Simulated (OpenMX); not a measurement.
# HfC (Fm-3m) in OpenMX: equation of state

Aim: energy against volume of HfC in PBE, for its equilibrium volume and stiffness.

All numbers are computed with OpenMX 3.8.5; they aren't measurements. Logs are shortened: lines on timing, memory, paths and dates and some standing lists are left out, and cuts for length are marked.

## 1. The structure

The structure is cubic, space group Fm-3m (No. 225). The conventional cell has a = 4.650 Å, b = 4.650 Å, c = 4.650 Å, α = 90.00°, β = 90.00°, γ = 90.00°. Hf (site symmetry m-3m) has 6 C at 2.33 Å as nearest neighbours. C (site symmetry m-3m) has 6 Hf at 2.33 Å as nearest neighbours.

## 2. Single point, PBE, 12.32 Å³/atom (volume scaled by 0.98)

Contents of HfC.dat:

```
System.CurrrentDirectory             ./
System.Name                          HfC
DATA.PATH                            ./DFT_DATA13
level.of.stdout                      1
level.of.fileout                     0
Species.Number                       2
<Definition.of.Atomic.Species
  Hf  Hf7.0-s3p2d2f1         Hf_PBE13
  C   C6.0-s2p2d1            C_PBE13
Definition.of.Atomic.Species>

Atoms.Number                         2
Atoms.SpeciesAndCoordinates.Unit     FRAC
<Atoms.SpeciesAndCoordinates
    1  Hf    0.5000000000    0.5000000000    0.5000000000   6.000  6.000
    2  C     0.0000000000    0.0000000000    0.0000000000   2.000  2.000
Atoms.SpeciesAndCoordinates>

Atoms.UnitVectors.Unit               Ang
<Atoms.UnitVectors
     0.0000000000    2.3093955030    2.3093955030
     2.3093955030    0.0000000000    2.3093955030
     2.3093955030    2.3093955030    0.0000000000
Atoms.UnitVectors>

scf.XcType                           GGA-PBE
scf.SpinPolarization                 off
scf.ElectronicTemperature            580.226
scf.maxIter                          100
scf.EigenvalueSolver                 band
scf.Kgrid                            11 11 11
scf.Mixing.Type                      rmm-diisk
scf.Init.Mixing.Weight               0.05
scf.Min.Mixing.Weight                0.001
scf.Max.Mixing.Weight                0.3
scf.Mixing.History                   25
scf.Mixing.StartPulay                8
scf.criterion                        1.0e-8
MD.Type                              nomd
scf.Ngrid                            32 32 32
scf.energycutoff                     400.0
```

Potentials or basis: OpenMX 2013 PBE set, Hf7.0-s3p2d2f1, C6.0-s2p2d1, fixed grid of 32 × 32 × 32 points.

Started as:

```console
$ openmx HfC.dat -nt 1 > HfC.std
```

HfC.out:

```text
Required cutoff energy (Ryd) for 3D-grids = 397.9850
      Used cutoff energy (Ryd) for 3D-grids = 397.9850, 397.9850, 397.9850
  Num. of grids of a-, b-, and c-axes = 32, 32, 32

  Num.Grid1.    32
  Num.Grid2.    32
  Num.Grid3.    32

  Cell_Volume =    166.234610578664 (Bohr^3)
  GridVol     =      0.005073077715 (Bohr^3)
  Cell vectors (bohr) of the grid cell (gtv)
    gtv_a =  0.000000000000,  0.136378896873,  0.136378896873
    gtv_b =  0.136378896873,  0.000000000000,  0.136378896873
    gtv_c =  0.136378896873,  0.136378896873,  0.000000000000
    |gtv_a| =  0.192868885579
    |gtv_b| =  0.192868885579
    |gtv_c| =  0.192868885579

***********************************************************

***********************************************************
                  SCF history at MD= 1
***********************************************************

   SCF=   1  NormRD=  1.000000000000  Uele= -15.358339365072
   SCF=   2  NormRD=  1.201799801588  Uele= -15.372442505658
   SCF=   3  NormRD=  1.161762765790  Uele= -15.377970625910
   SCF=   4  NormRD=  0.640289071974  Uele= -15.459691673056
   SCF=   5  NormRD=  0.432504124581  Uele= -15.523968491430
   SCF=   6  NormRD=  0.298260313972  Uele= -15.564229842160
   SCF=   7  NormRD=  0.206587002603  Uele= -15.588760294734
   SCF=   8  NormRD=  0.143450993307  Uele= -15.603611430145
   SCF=   9  NormRD=  0.005975512155  Uele= -15.629370563968
   SCF=  10  NormRD=  0.000442956742  Uele= -15.625464742918
   SCF=  11  NormRD=  0.000348310270  Uele= -15.625466839627
   SCF=  12  NormRD=  0.000023758475  Uele= -15.625506773301
   SCF=  13  NormRD=  0.000000175851  Uele= -15.625495275064
   SCF=  14  NormRD=  0.000000040644  Uele= -15.625495322771
   SCF=  15  NormRD=  0.000000002304  Uele= -15.625495329480

***********************************************************
        Total energy (Hartree) at MD = 1
***********************************************************

  Uele.        -15.625495329480

  Ukin.         18.997068012855
  UH0.        -862.170443135917
  UH1.           0.022921948587
  Una.         -21.004944612464
  Unl.          -2.022724110715
  Uxc0.         -6.856266345951
  Uxc1.         -6.856266345951
  Ucore.       820.201930120037
  Uhub.          0.000000000000
  Ucs.           0.000000000000
  Uzs.           0.000000000000
  Uzo.           0.000000000000
  Uef.           0.000000000000
  UvdW           0.000000000000
  Utot.        -59.688724469519

  Note:
[... 19 lines left out ...]
  (see also PRB 72, 045121(2005) for the energy contributions)

  Chemical potential (Hartree)      -0.203929919654

***********************************************************
           Eigenvalues (Hartree) of SCF KS-eq.
***********************************************************

   Chemical Potential (Hatree) =  -0.20392991965380
   Number of States            =  16.00000000000008
   Eigenvalues
              Up-spin           Down-spin

   kloop=0
   k1=  -0.45454 k2=  -0.45455 k3=  -0.45454

    1   -2.44678824189860  -2.44678824189860
    2   -1.30878503466130  -1.30878503466130
    3   -1.28442875068592  -1.28442875068592
    4   -1.28442871979501  -1.28442871979501
    5   -0.52451953579024  -0.52451953579024
    6   -0.42586478967729  -0.42586478967729
    7   -0.31556616772063  -0.31556616772063
    8   -0.31556604046670  -0.31556604046670
    9   -0.00877960351079  -0.00877960351079
   10   -0.00877902733405  -0.00877902733405
   11   -0.00723071831077  -0.00723071831077
   12    0.06086287212415   0.06086287212415
   13    0.22029216756030   0.22029216756030
   14    0.22029345546626   0.22029345546626
   15    0.30453059718538   0.30453059718538
   [... 24 higher levels ...]

   kloop=1
   k1=  -0.45454 k2=  -0.45455 k3=  -0.36363

    1   -2.44681625917264  -2.44681625917264
    2   -1.30715113661986  -1.30715113661986
    3   -1.28541451068768  -1.28541451068768
    4   -1.28506146088389  -1.28506146088389
    5   -0.53703971887491  -0.53703971887491
    6   -0.40937302650190  -0.40937302650190
    7   -0.31306368730801  -0.31306368730801
    8   -0.30525349173468  -0.30525349173468
    9   -0.06593381788683  -0.06593381788683
   10   -0.00229468288228  -0.00229468288228
   11    0.00631817439743   0.00631817439743
   12    0.08997866585078   0.08997866585078
   13    0.17208583339906   0.17208583339906
   14    0.22522881089764   0.22522881089764
   15    0.31852010379713   0.31852010379713
   [... 24 higher levels ...]

   [... 663 further k-points ...]

   kloop=665
   k1=   0.00000 k2=  -0.00000 k3=   0.00000

    1   -2.44855062372716  -2.44855062372716
    2   -1.28155986855150  -1.28155986855150
    3   -1.28151461684549  -1.28151461684549
    4   -1.28151459824255  -1.28151459824255
    5   -0.65914897290113  -0.65914897290113
    6   -0.17074014123579  -0.17074014123579
    7   -0.17055222282194  -0.17055222282194
    8   -0.17055219593232  -0.17055219593232
    9   -0.15381923732131  -0.15381923732131
   10   -0.15314107887674  -0.15314107887674
   11   -0.15314105500098  -0.15314105500098
   12   -0.07860897132282  -0.07860897132282
   13   -0.07860895636986  -0.07860895636986
   14    0.08547969847374   0.08547969847374
   15    0.19260792297896   0.19260792297896
   [... 24 higher levels ...]

***********************************************************
                   Mulliken populations
***********************************************************

  Total spin moment (muB)   0.000000000

                    Up spin      Down spin     Sum           Diff
      1   Hf      6.096324381  6.096324381  12.192648763   0.000000000
      2    C      1.903675619  1.903675619   3.807351237   0.000000000

 Sum of MulP: up   =     8.00000 down          =     8.00000
              total=    16.00000 ideal(neutral)=    16.00000

  Decomposed Mulliken populations

    1   Hf          Up spin      Down spin     Sum           Diff
            multiple
  s           0    1.000713803  1.000713803   2.001427606   0.000000000
   sum over m      1.000713803  1.000713803   2.001427606   0.000000000
  s           1    0.276991252  0.276991252   0.553982504   0.000000000
   sum over m      0.276991252  0.276991252   0.553982504   0.000000000
  s           2    0.017064822  0.017064822   0.034129644   0.000000000
   sum over m      0.017064822  0.017064822   0.034129644   0.000000000
   sum over m+mul  1.294769877  1.294769877   2.589539754   0.000000000
  px          0    1.000996310  1.000996310   2.001992619   0.000000000
  py          0    1.000996305  1.000996305   2.001992611   0.000000000
  pz          0    1.000996333  1.000996333   2.001992665   0.000000000
   sum over m      3.002988948  3.002988948   6.005977896   0.000000000
  px          1    0.131752105  0.131752105   0.263504210   0.000000000
  py          1    0.131751734  0.131751734   0.263503468   0.000000000
  pz          1    0.131751757  0.131751757   0.263503514   0.000000000
   sum over m      0.395255596  0.395255596   0.790511192   0.000000000
   sum over m+mul  3.398244544  3.398244544   6.796489088   0.000000000
  d3z^2-r^2   0    0.298536967  0.298536967   0.597073934   0.000000000
  dx^2-y^2    0    0.298537116  0.298537116   0.597074231   0.000000000
  dxy         0    0.199138383  0.199138383   0.398276767   0.000000000
  dxz         0    0.199138388  0.199138388   0.398276777   0.000000000
  dyz         0    0.199139130  0.199139130   0.398278261   0.000000000
   sum over m      1.194489985  1.194489985   2.388979969   0.000000000
  d3z^2-r^2   1    0.013062038  0.013062038   0.026124076   0.000000000
  dx^2-y^2    1    0.013061898  0.013061898   0.026123795   0.000000000
  dxy         1   -0.007918365 -0.007918365  -0.015836730   0.000000000
  dxz         1   -0.007918374 -0.007918374  -0.015836747   0.000000000
  dyz         1   -0.007918393 -0.007918393  -0.015836786   0.000000000
   sum over m      0.002368804  0.002368804   0.004737608   0.000000000
   sum over m+mul  1.196858789  1.196858789   2.393717578   0.000000000
  f5z^2-3r^2  0    0.042505228  0.042505228   0.085010455   0.000000000
  f5xz^2-xr^2 0    0.028511037  0.028511037   0.057022074   0.000000000
  f5yz^2-yr^2 0    0.028511126  0.028511126   0.057022251   0.000000000
  fzx^2-zy^2  0    0.020114567  0.020114567   0.040229133   0.000000000
  fxyz        0    0.018591837  0.018591837   0.037183674   0.000000000
  fx^3-3*xy^2 0    0.034108689  0.034108689   0.068217378   0.000000000
  f3yx^2-y^3  0    0.034108689  0.034108689   0.068217378   0.000000000
   sum over m      0.206451172  0.206451172   0.412902344   0.000000000
   sum over m+mul  0.206451172  0.206451172   0.412902344   0.000000000

    2    C          Up spin      Down spin     Sum           Diff
            multiple
  s           0    0.513004268  0.513004268   1.026008537   0.000000000
   sum over m      0.513004268  0.513004268   1.026008537   0.000000000
  s           1    0.003770653  0.003770653   0.007541305   0.000000000
   sum over m      0.003770653  0.003770653   0.007541305   0.000000000
   sum over m+mul  0.516774921  0.516774921   1.033549842   0.000000000
  px          0    0.464283411  0.464283411   0.928566822   0.000000000
  py          0    0.464283240  0.464283240   0.928566480   0.000000000
  pz          0    0.464283429  0.464283429   0.928566859   0.000000000
   sum over m      1.392850081  1.392850081   2.785700161   0.000000000
  px          1   -0.007184709 -0.007184709  -0.014369418   0.000000000
  py          1   -0.007184641 -0.007184641  -0.014369282   0.000000000
  pz          1   -0.007184614 -0.007184614  -0.014369227   0.000000000
   sum over m     -0.021553963 -0.021553963  -0.043107927   0.000000000
   sum over m+mul  1.371296117  1.371296117   2.742592234   0.000000000
  d3z^2-r^2   0    0.003151941  0.003151941   0.006303882   0.000000000
  dx^2-y^2    0    0.003151944  0.003151944   0.006303888   0.000000000
  dxy         0    0.003100224  0.003100224   0.006200447   0.000000000
  dxz         0    0.003100223  0.003100223   0.006200446   0.000000000
  dyz         0    0.003100249  0.003100249   0.006200498   0.000000000
   sum over m      0.015604580  0.015604580   0.031209161   0.000000000
   sum over m+mul  0.015604580  0.015604580   0.031209161   0.000000000

***********************************************************
       xyz-coordinates (Ang) and forces (Hartree/Bohr)
***********************************************************

<coordinates.forces
  2
    1    Hf     2.30940   2.30940   2.30940   0.000000000312 -0.000000000001 -0.000000000000
    2     C     0.00000   0.00000   0.00000  -0.000000000311  0.000000000001  0.000000000000
coordinates.forces>

***********************************************************
       Fractional coordinates of the final structure
***********************************************************

     1     Hf     0.50000000000000   0.50000000000000   0.50000000000000
     2      C     0.00000000000000   0.00000000000000   0.00000000000000
```

Wall time 1.9 min (1 thread of Arm Neoverse V1, shared host); peak memory 0.66 GiB.

What came out:

| Property | Result |
| --- | --- |
| Free energy | -1624.2159 eV |
| Band gap on the k mesh | none (metal or under the smearing width) |

Caveat: the basis of atomic orbitals isn't converged, which shifts pressures, moduli and gaps.

(Part 1 of 2 ends here.)
